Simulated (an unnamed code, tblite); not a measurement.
## A script for CsAsF₆ (GFN2-xTB)

These are simulated results from tblite 0.8.0, not measurements. The cell began as a database structure and was relaxed with r2SCAN in plane waves (unnamed code). It may be hypothetical. All runs are without spin polarisation.

The symmetry is R-3 (No. 148, trigonal); a = 7.700 Å, c = 7.907 Å in the conventional setting, 16.92 Å³ an atom. Around Cs lie 12 F at 3.12–3.26 Å; around As lie 6 F at 1.74 Å; around F lie 1 As at 1.74 Å and 2 Cs at 3.12–3.26 Å.

tblite solves periodic systems at the zone centre alone, so the script builds a cluster of 2×2×1 conventional cells (96 atoms), which folds in a coarse mesh of k points.

The script, run.py:

```python
import json
from ase import Atoms
from ase.build import make_supercell
from ase.units import Bohr, GPa, Hartree
from tblite.interface import Calculator

atoms = Atoms(['Cs', 'As', 'F', 'F', 'F', 'F', 'F', 'F'],
              cell=[[3.85013235, 2.22287495, 2.63568531], [-3.85013235, 2.22287495, 2.63568531], [0.0, -4.4457499, 2.63568531]],
              scaled_positions=[[0.5, 0.5, 0.5], [0.0, 0.0, 0.0], [0.178862668, 0.281217724, 0.923922758], [0.281217724, 0.923922758, 0.178862668], [0.076077242, 0.821137332, 0.718782276], [0.718782276, 0.076077242, 0.821137332], [0.821137332, 0.718782276, 0.076077242], [0.923922758, 0.178862668, 0.281217724]],
              pbc=True)
cluster = make_supercell(atoms, [[2, -2, 0], [0, 2, -2], [1, 1, 1]])
calc = Calculator('GFN2-xTB', cluster.numbers, cluster.positions / Bohr, lattice=cluster.cell[:] / Bohr, periodic=cluster.pbc)
calc.set('temperature', 0.02 / Hartree)
calc.set('max-iter', 150)
res = calc.singlepoint()
levels = res.get('orbital-energies') * Hartree
nv = round(res.get('orbital-occupations').sum() / 2)
cells = len(cluster) // len(atoms)
out = {'energy_per_cell': res.get('energy') * Hartree / cells, 'homo': levels[nv - 1], 'lumo': levels[nv],
       'stress': (-res.get('virial') * Hartree / cluster.get_volume() / GPa).tolist(), 'charges': res.get('charges')[:len(atoms)].tolist(), 'electrons': 2 * nv / cells}
json.dump(out, open('results.json', 'w'))
for key, value in out.items():
    print(key, value)
```

Command: `python run.py`.

Output:

```
------------------------------------------------------------
  cycle        total energy    energy error   density error
------------------------------------------------------------
      1     -365.9959715695  -3.6622029E+02   1.5795689E+00
      2     -373.9418921440  -7.9459206E+00   4.1313927E-01
      3     -375.2003252870  -1.2584331E+00   1.9569374E-01
      4     -374.8948393187   3.0548597E-01   2.6232407E-01
      5     -375.1359922288  -2.4115291E-01   3.7896174E-01
      6     -371.9532033544   3.1827889E+00   6.5713723E-01
      7     -375.4152446490  -3.4620413E+00   2.3129795E-01
      8     -375.3391886021   7.6056047E-02   9.3048186E-02
      9     -375.4731608918  -1.3397229E-01   3.3902958E-02
     10     -375.4979037040  -2.4742812E-02   1.5730442E-02
     11     -375.4975675664   3.3613757E-04   2.2731307E-02
     12     -375.4978444359  -2.7686945E-04   7.4901435E-03
     13     -375.4982652885  -4.2085261E-04   6.7769668E-03
     14     -375.4986707089  -4.0542036E-04   3.7184887E-03
     15     -375.4989151298  -2.4442094E-04   5.4097043E-04
     16     -375.4989165079  -1.3781155E-06   5.7633783E-04
     17     -375.4989165881  -8.0224368E-08   3.7819945E-04
     18     -375.4989168470  -2.5886391E-07   1.4378906E-04
     19     -375.4989169901  -1.4314224E-07   3.8172466E-05
     20     -375.4989169921  -1.9699655E-09   2.3781098E-05
     21     -375.4989169997  -7.6137781E-09   8.7808353E-06
------------------------------------------------------------

energy_per_cell -851.4871651842868
homo -14.327006222468501
lumo -8.551218221606653
stress [[-7.507014924816334, -3.789534155430811e-06, 4.6434921162802284e-06], [-3.7895341556277474e-06, -7.507030831435898, -1.4609357577422062e-07], [4.643492116515729e-06, -1.4609357577887724e-07, -6.601127569577853]]
charges [0.7681730830395113, -0.24573960664036765, -0.08706174502591346, -0.08706350064201263, -0.08705783766754616, -0.08706017679946787, -0.08705685998583301, -0.08706032166349154]
electrons 48.0
```

The cycle table is in hartree for the whole cluster, and the lines after it are in eV (the energy for one cell). The printed stress is in GPa and positive in compression, and the pressure is its mean diagonal.

GFN2-xTB gives a gap of 5.78 eV. On the same cell, plane-wave PBE (unnamed code, 6×6×6 k points and the special points) gives a gap of 5.92 eV and r2SCAN a gap of 6.78 eV; on shared hosts these took about 15 and 37 core-seconds on the 8-atom cell. Spin-orbit coupling, left out in all these runs, can cut or reorder the gap by tenths of an eV, up to about 1 eV with Pb or Bi. xTB was fitted to molecules, so gaps, charges and pressures of solids can be far off, and the gap also depends on the size of the cluster.

The same script was run on cells scaled at fixed shape and fractional coordinates:

```csv
volume (Å³/atom),energy (meV/atom),"pressure (GPa, positive in compression)",gap (eV)
14.89,-97.6,-9.89,3.60
15.90,-45.6,-7.30,4.91
16.92,0.0,-7.21,5.78
17.93,46.6,-7.52,6.20
18.95,95.1,-7.84,6.24
```

The minimum lies beyond the smallest of these volumes.

xTB was fitted mostly to molecules, and a small cluster samples few k points, so gaps, pressures and kinks along a curve can be far from a solid's.

The runs are scalar-relativistic, without spin-orbit coupling.
